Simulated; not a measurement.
# Point defect: Nb on a Mo site in Te₂Mo

Theory: DFT PBE, scalar-relativistic, plane waves, PAW. (420 eV cutoff, 2×2×2 k-mesh, Gaussian smearing of 0.01 eV, collinear spin in charge 0 alone)

Host crystal, relaxed:

```
Te Mo
1.0
     3.55666    0.00000    0.00000
    -1.77833    3.08016    0.00000
     0.00000    0.00000   15.33161
Te Mo
4 2
Direct
  0.33333 0.66667 0.63207
  0.66667 0.33333 0.13207
  0.66667 0.33333 0.36793
  0.33333 0.66667 0.86793
  0.33333 0.66667 0.25000
  0.66667 0.33333 0.75000
```

Supercell of 24 atoms, rows in host cell vectors: -2 -2 0; 2 0 0; 0 0 1. Atoms relax at the host's cell from a start displaced at random by 0.05 Å near the defect, so other minima may exist. The cell is small, so energies carry finite-size errors of tenths of an eV. The host's Kohn–Sham gap is 0.97 eV. Atoms are taken from and returned to the elements' standard states. Charged cells are corrected for image charges with the computed static dielectric tensor (mean 15.4) and aligned with the host's potential at far atoms (alignment terms reach 0.09 eV; the program doubts the alignment in some charges, where it is up to 0.09 eV). No band-filling term is added, and the Fermi level counts from the host's valence band top.

Spin-orbit coupling is left out, which matters for the bands and energies of heavy elements. Starting moments were lost in some runs.

Defect: Nb on a Mo site set at (0.333, 0.667, 0.250) of the host cell. Before relaxation its nearest neighbours are 6 Te at 2.74 Å.

| charge | E_f at the valence band top (eV) | over the neutral state (eV) | moment (μB) | largest move (Å) | atoms near the site |
| --- | --- | --- | --- | --- | --- |
| +1 | -0.36 | 0.00 | 0.00 | 0.18 | 6 Te at 2.81 Å |
| 0 | -0.36 | 0.00 | 0.00 | 0.14 | 2 Te at 2.79 Å, 4 Te at 2.81 Å |
| -1 | -0.11 | 0.25 | 0.00 | 0.04 | 6 Te at 2.77 Å |

Among the charges computed the stable one is 0 at the valence band top, changing to -1 at 0.25 eV. In charge +1 the extra carrier would gain by moving to a band edge of the host, so it isn't bound in the gap. In charge +1, 0 the cell has partly filled bands: a level of the defect may be part filled, the carrier may sit in the host's bands, or levels may cross between the k points, so transitions that involve it are doubtful.

Run times: 7 of the runs behind this took 3.3 s to 9.9 min of wall time each (median 11 s), on 1 to 4 threads of Intel Xeon 6975P-C (Granite Rapids) or Intel Xeon Platinum 8259CL (Skylake/Cascade Lake), where recorded. Of these: PBE single point, 11 s on 4 threads; PBE relaxation (3 runs), 91 s to 9.9 min each on 4 threads. Launch command of the longest: `dft run input.yaml --threads 4 --pin off --max-ram 10240MiB --backend cpu --events-out ev --progress --plain --runs-dir out`. This isn't a like-for-like benchmark. Some machines were shared, and the program was a development build.
